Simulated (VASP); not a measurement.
# TiPt (Pmma) in VASP: further runs

Runs on TiPt. Level: PBE. Tasks: single point, relaxation of cell and atoms.

Everything below comes from runs of VASP 6.6.1. Logs are shortened: lines on timing, memory, paths and dates and some standing lists are left out, and cuts for length are marked.

## 1. Starting point

It takes space group Pmma (No. 51, orthorhombic). The conventional cell has a = 4.636 Å, b = 2.765 Å, c = 4.895 Å, α = 90.00°, β = 90.00°, γ = 90.00°. Around Ti (site symmetry mm2) lie 8 Pt at 2.76 to 2.85 Å and 4 Ti at 2.76 to 3.01 Å. Around Pt (site symmetry mm2) lie 8 Ti at 2.76 to 2.85 Å and 4 Pt at 2.76 to 2.95 Å.

The cell comes from a database or a generator and needn't be the stable form of this composition.

## 2. Single point, PBE

The input, INCAR:

```
PREC = Accurate
ENCUT = 520
EDIFF = 1E-7
ISMEAR = 0
SIGMA = 0.1
LREAL = False
LASPH = True
NELM = 100
ALGO = Normal
ISIF = 2
LWAVE = False
LCHARG = True
GGA = PE
LELF = True
LVHAR = True
NBANDS = 30
```

The input, KPOINTS:

```
regular mesh
0
Gamma
  4 6 4
```

The input, POSCAR:

```
TiPt
1.0
    4.6364303771      0.0000000000      0.0000000000
    0.0000000000      2.7646966442      0.0000000000
    0.0000000000      0.0000000000      4.8952279391
Ti Pt
2 2
Direct
    0.2500000000      0.5000000000      0.6963205600
    0.7500000000      0.5000000000      0.3036794400
    0.2500000000      0.0000000000      0.1867056197
    0.7500000000      0.0000000000      0.8132943803
```

Potentials or basis: VASP PAW PBE potentials, release 64 (Ti_sv, Pt).

Started as:

```
$ cat potpaw_PBE.64/Ti_sv/POTCAR potpaw_PBE.64/Pt/POTCAR > POTCAR
$ mpirun -np 1 vasp_std > vasp.out
```

OUTCAR:

```text
PREC = Accurate
   ENCUT = 520
   EDIFF = 1E-7
   ISMEAR = 0
   LREAL = False
   LASPH = True
   NELM = 100
   ISIF = 2
   GGA = PE

 ion  position               nearest neighbor table
   1  0.250  0.500  0.696-   4 2.76   4 2.76   4 2.76   4 2.76   3 2.77   3 2.77   3 2.85   3 2.85

   2  0.750  0.500  0.304-   3 2.76   3 2.76   3 2.76   3 2.76   4 2.77   4 2.77   4 2.85   4 2.85

   3  0.250  0.000  0.187-   2 2.76   2 2.76   2 2.76   2 2.76   1 2.77   1 2.77   1 2.85   1 2.85
                             4 2.95   4 2.95
   4  0.750  0.000  0.813-   1 2.76   1 2.76   1 2.76   1 2.76   2 2.77   2 2.77   2 2.85   2 2.85
                             3 2.95   3 2.95

  LATTYP: Found a simple orthorhombic cell.
 ALAT       =     2.7646966442
 B/A-ratio  =     1.6770123358
 C/A-ratio  =     1.7706202774

  Lattice vectors:

 A1 = (   0.0000000000,  -2.7646966442,   0.0000000000)
 A2 = (   4.6364303771,   0.0000000000,   0.0000000000)
 A3 = (   0.0000000000,   0.0000000000,   4.8952279391)

Analysis of symmetry for initial positions (statically):
=====================================================================
 Subroutine PRICEL returns:
 Original cell was already a primitive cell.

 Routine SETGRP: Setting up the symmetry group for a
 simple orthorhombic supercell.

 Subroutine GETGRP returns: Found  8 space group operations
 (whereof  4 operations were pure point group operations)
 out of a pool of  8 trial point group operations.

The static configuration has the point symmetry C_2h.
 The point group associated with its full space group is D_2h.

Analysis of symmetry for dynamics (positions and initial velocities):
=====================================================================
 Subroutine PRICEL returns:
 Original cell was already a primitive cell.

 Routine SETGRP: Setting up the symmetry group for a
 simple orthorhombic supercell.

 Subroutine GETGRP returns: Found  8 space group operations
 (whereof  4 operations were pure point group operations)
 out of a pool of  8 trial point group operations.

The dynamic configuration has the point symmetry C_2h.
 The point group associated with its full space group is D_2h.

 Subroutine INISYM returns: Found  8 space group operations
 (whereof  4 operations are pure point group operations),
 and found     1 'primitive' translations

----------------------------------------------------------------------------------------

                                     Primitive cell

  volume of cell :      62.7486

  direct lattice vectors                    reciprocal lattice vectors
     4.636430377  0.000000000  0.000000000     0.215683170  0.000000000  0.000000000
     0.000000000  2.764696644  0.000000000     0.000000000  0.361703336  0.000000000
     0.000000000  0.000000000  4.895227939     0.000000000  0.000000000  0.204280579

  length of vectors
     4.636430377  2.764696644  4.895227939     0.215683170  0.361703336  0.204280579

  position of ions in fractional coordinates (direct lattice)
     0.250000000  0.500000000  0.696320560
     0.750000000  0.500000000  0.303679440
     0.250000000  0.000000000  0.186705620
     0.750000000  0.000000000  0.813294380

  ion indices of the primitive-cell ions
   primitive index   ion index
                 1           1
                 2           2
                 3           3
                 4           4

----------------------------------------------------------------------------------------

 KPOINTS: regular mesh

Automatic generation of k-mesh.
 Grid dimensions read from file:
 generate k-points for:    4    6    4

 Generating k-lattice:

  Cartesian coordinates                     Fractional coordinates (reciprocal lattice)
     0.053920792  0.000000000  0.000000000     0.250000000  0.000000000  0.000000000
     0.000000000  0.060283889  0.000000000     0.000000000  0.166666667  0.000000000
     0.000000000  0.000000000  0.051070145     0.000000000  0.000000000  0.250000000

  Length of vectors
     0.053920792  0.060283889  0.051070145

  Shift w.r.t. Gamma in fractional coordinates (k-lattice)
     0.000000000  0.000000000  0.000000000

 Subroutine IBZKPT returns following result:
 ===========================================

 Found     36 irreducible k-points:

 Following reciprocal coordinates:
            Coordinates               Weight
  0.000000  0.000000  0.000000      1.000000
  0.250000  0.000000  0.000000      2.000000
  0.500000  0.000000  0.000000      1.000000
  0.000000  0.166667  0.000000      2.000000
  0.250000  0.166667  0.000000      4.000000
  0.500000  0.166667  0.000000      2.000000
[... 16 lines left out ...]
  0.250000  0.500000  0.250000      4.000000
  0.500000  0.500000  0.250000      2.000000
 [... further k-points ...]
   k-points           NKPTS =     36   k-points in BZ     NKDIM =     36   number of bands    NBANDS=     30
   number of dos      NEDOS =    301   number of ions     NIONS =      4
   total plane-waves  NPLWV =  31104
   dimension x,y,z NGX =    36 NGY =   24 NGZ =   36
   dimension x,y,z NGXF=    72 NGYF=   48 NGZF=   72
   ions per type =               2   2
   NGX,Y,Z   is equivalent  to a cutoff of  12.91, 14.43, 12.23 a.u.
   NGXF,Y,Z  is equivalent  to a cutoff of  25.82, 28.86, 24.45 a.u.
 SYSTEM =  unknown system
   PREC   = accura    normal or accurate (medium, high low for compatibility)
   ISTART =      0    job   : 0-new  1-cont  2-samecut
   ICHARG =      2    charge: 1-file 2-atom 10-const
   ISPIN  =      1    spin polarized calculation?
   LNONCOLLINEAR =      F non collinear calculations
   LSORBIT =      F    spin-orbit coupling
   LASPH  =      T    aspherical Exc in radial PAW
   ENCUT  =  520.0 eV  38.22 Ry    6.18 a.u.   8.62  5.14  9.10*2*pi/ulx,y,z
   NELM   =    100;   NELMIN=  2; NELMDL= -5     # of ELM steps
   EDIFF  = 0.1E-06   stopping-criterion for ELM
   LREAL  =      F    real-space projection
   EDIFFG = 0.1E-05   stopping-criterion for IOM
   NSW    =      0    number of steps for IOM
   IBRION =     -1    ionic relax: 0-MD 1-quasi-New 2-CG
   NFREE  =      0    steps in history (QN), initial steepest desc. (CG)
   ISIF   =      2    stress and relaxation
   ISYM   =      2    0-nonsym 1-usesym 2-fastsym
   POTIM  = 0.5000    time-step for ionic-motion
   TEBEG  =    0.0;   TEEND  =   0.0 temperature during run
   PSTRESS=    0.0 pullay stress
   NELECT =      44.0000    total number of electrons
   NUPDOWN=      -1.0000    fix difference up-down
   EMIN   =  10.00;   EMAX   =-10.00  energy-range for DOS
   EFERMI =   0.00;   METHOD = LEGACY
   ISMEAR =     0;   SIGMA  =   0.10  broadening in eV -4-tet -1-fermi 0-gaus
   EFERMI_NEDOS =   21; number of points for ismear=-14 and -15
   IALGO  =     38    algorithm
   IMIX   =      4    mixing-type and parameters
     AMIX     =   0.40;   BMIX     =  1.00
     AMIX_MAG =   1.60;   BMIX_MAG =  1.00
  volume/ion in A,a.u.               =      15.69       105.86
  Fermi-wavevector in a.u.,A,eV,Ry     =   1.454424  2.748463 28.781069  2.115349
  Thomas-Fermi vector in A             =   2.571576
   LORBIT       =      0    0 simple, 1 ext, 2 COOP (PROOUT), +10 PAW based schemes
   GGA     = PE    functional components
   LHFCALC =     F    Hartree Fock is set to
   AEXX    =    0.0000 exact exchange contribution
   IVDW    =     0    specifies the selected vdW correction
   LEPSILON=     F    determine dielectric tensor
   LRPA    =     F    only Hartree local field effects (RPA)
 non-spin polarized calculation
 Gauss-broadening in eV      SIGMA  =   0.10
  energy-cutoff  :      520.00
  volume of cell :       62.75
 maximum number of plane-waves:      1706
 NGX is ok and might be reduce to    36
   NGX = 17   NGY = 11   NGZ = 19

 number of electron      44.0000013 magnetization

 Free energy of the ion-electron system (eV)
  ---------------------------------------------------
  ext. energy  EPLUGINS =         0.00000000
  ---------------------------------------------------
  free energy    TOTEN  =       -31.53954665 eV

  energy without entropy =      -31.52422283  energy(sigma->0) =      -31.53188474

 E-fermi :  10.3636     XC(G=0): -12.6251

 val. band max:       10.3263002236   @ k =   0.0000   0.1667   0.5000
 cond. band min:      10.3892219303   @ k =   0.5000   0.1667   0.5000
 fundamental gap:      0.0629217067
 Fermi energy:        10.3636431322

 k-point     1 :       0.0000    0.0000    0.0000
  band No.  band energies     occupation
      1     -46.9123      2.00000
      2     -46.8836      2.00000
      3     -23.2614      2.00000
      4     -23.2400      2.00000
      5     -23.1364      2.00000
      6     -23.1120      2.00000
[... 22 lines left out ...]
     29      13.0365      0.00000
     30      13.1200      0.00000

 k-point     2 :       0.2500    0.0000    0.0000
  band No.  band energies     occupation
      1     -46.9078      2.00000
      2     -46.8875      2.00000
      3     -23.2635      2.00000
      4     -23.2423      2.00000
      5     -23.1321      2.00000
      6     -23.1212      2.00000
[... 22 lines left out ...]
     29      12.7813      0.00000
     30      12.9745      0.00000

 k-point     3 :       0.5000    0.0000    0.0000
  band No.  band energies     occupation
      1     -46.8973      2.00000
      2     -46.8973      2.00000
      3     -23.2553      2.00000
      4     -23.2553      2.00000
      5     -23.1288      2.00000
      6     -23.1288      2.00000
[... 22 lines left out ...]
     29      13.0204      0.00000
     30      13.0204      0.00000

 k-point     4 :       0.0000    0.1667    0.0000
  band No.  band energies     occupation
      1     -46.8944      2.00000
      2     -46.8662      2.00000
      3     -23.2464      2.00000
      4     -23.2246      2.00000
      5     -23.1225      2.00000
      6     -23.0987      2.00000
[... 616 lines left out ...]
     29      13.3505      0.00000
     30      14.7668      0.00000

 k-point    23 :       0.2500    0.5000    0.2500
  band No.  band energies     occupation
      1     -46.8361      2.00000
      2     -46.8179      2.00000
      3     -23.3093      2.00000
      4     -23.2843      2.00000
      5     -23.1977      2.00000
      6     -23.1782      2.00000
[... 22 lines left out ...]
     29      13.5325      0.00000
     30      14.5026      0.00000

 k-point    24 :       0.5000    0.5000    0.2500
  band No.  band energies     occupation
      1     -46.8272      2.00000
      2     -46.8272      2.00000
      3     -23.2945      2.00000
      4     -23.2945      2.00000
      5     -23.1927      2.00000
      6     -23.1927      2.00000
[... 22 lines left out ...]
     29      13.5865      0.00000
     30      13.5865      0.00000

 [... further k-points ...]

------------------------ aborting loop because EDIFF is reached ----------------------------------------

  FORCE on cell =-STRESS in cart. coord.  units (eV):
  Direction    XX          YY          ZZ          XY          YZ          ZX
  --------------------------------------------------------------------------------------
  -------------------------------------------------------------------------------------
  Total       -0.1671213     -0.1457884     -0.2111584      0.0000000      0.0000000      0.0000000
  in kB       -4.2671523     -3.7224539     -5.3915638      0.0000000      0.0000000      0.0000000
  external PRESSURE =      -4.4603900 kB  Pullay stress =       0.0000000 kB

 VOLUME and BASIS-vectors are now :
 -----------------------------------------------------------------------------
  energy-cutoff  :      520.00
  volume of cell :       62.75
      direct lattice vectors                 reciprocal lattice vectors
     4.636430377  0.000000000  0.000000000     0.215683170  0.000000000  0.000000000
     0.000000000  2.764696644  0.000000000     0.000000000  0.361703336  0.000000000
     0.000000000  0.000000000  4.895227939     0.000000000  0.000000000  0.204280579

 POSITION                                       TOTAL-FORCE (eV/Angst)
 -----------------------------------------------------------------------------------
      1.15911      1.38235      3.40865         0.000000      0.000000     -0.018141
      3.47732      1.38235      1.48658         0.000000     -0.000000      0.018141
      1.15911      0.00000      0.91397        -0.000000     -0.000000      0.017969
      3.47732      0.00000      3.98126         0.000000     -0.000000     -0.017969
 -----------------------------------------------------------------------------------
    total drift:                                0.000000     -0.000000     -0.000000

  FREE ENERGIE OF THE ION-ELECTRON SYSTEM (eV)
  ---------------------------------------------------
  free  energy   TOTEN  =       -31.5395466453 eV

  energy  without entropy=      -31.5242228326  energy(sigma->0) =      -31.53188474
```

Run time: 42 s. Hardware: 1 thread of AMD EPYC 9R45 (Zen 5), shared host; peak memory 0.18 GiB.

What came out:

```
Free energy            : -31.5395 eV
Pressure               : -0.4 GPa
Largest force          : 0.018 eV/Å
Band gap on the k mesh : none (metal or under the smearing width)
```

Forces in eV/Å, atoms in the order of the input:
```
Ti   0.000  0.000 -0.018
Ti   0.000  0.000  0.018
Pt   0.000  0.000  0.018
Pt   0.000  0.000 -0.018
```

Levels at points of the mesh, in eV from the Fermi level:
```
           k point  band 18  band 19  band 20  band 21  band 22  band 23  band 24  band 25  band 26  band 27
(0.00, 0.00, 0.00)    -2.33    -2.20    -2.10    -1.07    -0.34    -0.24    -0.13     0.64     1.77     2.57
(0.50, 0.00, 0.00)    -2.71    -2.00    -2.00    -0.77    -0.77     0.19     0.19     1.03     1.03     2.01
(0.00, 0.50, 0.00)    -2.49    -1.71    -1.16    -1.15    -0.85    -0.05     0.26     0.91     1.71     1.73
(0.50, 0.50, 0.00)    -3.30    -0.94    -0.94    -0.65    -0.65     0.75     0.75     0.83     0.83     2.77
(0.00, 0.00, 0.50)    -2.31    -2.27    -2.04    -1.25    -0.55    -0.43    -0.13     0.22     0.65     1.84
(0.50, 0.00, 0.50)    -2.53    -1.90    -1.90    -1.86    -1.86    -0.85    -0.85     0.81     0.81     1.66
(0.00, 0.50, 0.50)    -2.92    -1.34    -0.52    -0.37     0.31     0.83     0.87     0.96     2.43     2.66
(0.50, 0.50, 0.50)    -1.92     0.35     0.35     0.61     0.61     1.04     1.04     1.20     1.20     2.56
```

Caveat: the k mesh is coarse (spacing up to 0.38 Å⁻¹), so the values aren't converged.

(Part 1 of 2 ends here.)
